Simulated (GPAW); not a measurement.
Write an ASE script for GPAW 26.7.0 that does the following.

```
Task                : relaxation of cell and atoms
Functional          : PBE
Dispersion          : D3(BJ)
Potentials or basis : GPAW PAW data sets (gpaw-data 1.2.1)
Cutoff              : 600 eV
Basis               : pw
k mesh              : 10 × 10 × 10
Occupations         : fermi-dirac, width 0.05 eV
Spin                : collinear spin, ferromagnetic start
Starting moments    : [1.0] μB
Maxiter             : 150
Optimizer           : BFGS
Fmax                : 0.02 eV/Å
Max steps           : 60
Convergence         : density=1e-05 forces=0.0001
```

Crystal: Ni.

```xyz
1
Lattice="0.0000 1.7376 1.7376 1.7376 0.0000 1.7376 1.7376 1.7376 0.0000" Properties=species:S:1:pos:R:3 pbc="T T T"
Ni    0.0000    0.0000    0.0000
```

These files were run (other wordings do the same):

run.py

```python
from ase import Atoms
from ase.calculators.mixing import SumCalculator
from ase.filters import FrechetCellFilter
from ase.io import write
from ase.optimize import BFGS
from dftd3.ase import DFTD3
from gpaw import GPAW, PW

atoms = Atoms(['Ni'],
              cell=[[0.0, 1.737572933, 1.737572933],
                    [1.737572933, 0.0, 1.737572933],
                    [1.737572933, 1.737572933, 0.0]],
              scaled_positions=[[0.0, 0.0, 0.0]],
              pbc=True)
atoms.set_initial_magnetic_moments([1.0])

calc = GPAW(mode=PW(600),
            xc='PBE',
            kpts={'size': (10, 10, 10), 'gamma': True},
            occupations={'name': 'fermi-dirac', 'width': 0.05},
            nbands=17,
            convergence={'density': 1e-05, 'forces': 0.0001},
            maxiter=150,
            txt='gpaw.txt')
atoms.calc = SumCalculator([calc, DFTD3(method='pbe', damping='d3bj')])
opt = BFGS(FrechetCellFilter(atoms), trajectory='relax.traj', logfile='-')
done = opt.run(fmax=0.02, steps=60)
calc.write('gs.gpw')
write('result.traj', atoms)
print('Converged:', done)
print('Cell:', atoms.cell.cellpar().round(4))
print('Volume:', round(atoms.get_volume(), 4))
print(atoms.get_scaled_positions().round(5))
```

Potentials or basis: GPAW PAW data sets (gpaw-data 1.2.1), pw.

Launch:

```sh
$ OMP_NUM_THREADS=1 python run.py
```

It gave:

| Quantity | Value |
| --- | --- |
| Relaxed volume | 10.66 Å³/atom |
| Relaxed cell | a = 2.470 Å, b = 2.470 Å, c = 2.470 Å, α = 60.00°, β = 60.00°, γ = 60.00° |
| Space group after relaxing (to 0.05 Å) | Fm-3m (No. 225) |
| Energy gained by relaxing | 2.0 meV/atom |
| Ionic steps | 3 |
| Pressure after relaxing | 0.0 GPa |
| Band gap on the k mesh | none (metal or under the smearing width) |
| Net moment | 0.73 μB per cell |
| Site moments | Ni +0.76 μB |
| Dispersion energy per atom | -0.472 eV |

Caveat: each step starts from the last one's moments, so a moment once lost doesn't come back; the stock nickel data set gives pressures a few GPa off other programs; the real-space grid changes only in steps as the cell moves; pairwise dispersion overbinds metals, which lowers pressure and volume.

Wall time 30 s on 1 thread of Arm Neoverse V2 (shared host), peak memory 0.17 GiB.
